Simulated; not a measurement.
Take a crystal in which As has been replaced by P on all its sites, with the cell rescaled by a rough guess (in some cases also distorted within its space group) and nothing relaxed:

```
Ca P N
1.0
     4.88734    0.00000    0.00000
     0.00000    4.88734    0.00000
     0.00000    0.00000    4.88734
Ca P N
3 1 1
Direct
  0.50000 0.50000 0.00000
  0.50000 0.00000 0.50000
  0.00000 0.50000 0.50000
  0.00000 0.00000 0.00000
  0.50000 0.50000 0.50000
```

These are results of an electronic-structure code, DFT PBEsol, scalar-relativistic, plane waves, PAW, not measurements.

Cutoff 420 eV; k points 6×6×6 on the computed 5-atom cell (Γ-centred); Gaussian smearing, width 0.02 eV; no spin polarisation.

What pressure does the cell carry?

The pressure is -7.2 GPa (positive in compression), so the cell would contract.

Is it a metal on this mesh?

No: the gap is 0.89 eV, the least direct gap 0.89 eV.

What is its energy against the elements in their standard states?

-1.022 eV/atom at this unrelaxed geometry, with the elements in the same functional.

Run times: 4 timed runs behind this took 0.71 to 5.8 s of wall time each, on 1 to 4 threads (processor not recorded). Of these: PBEsol single point, 4.4 s on one thread. The program was a development build.
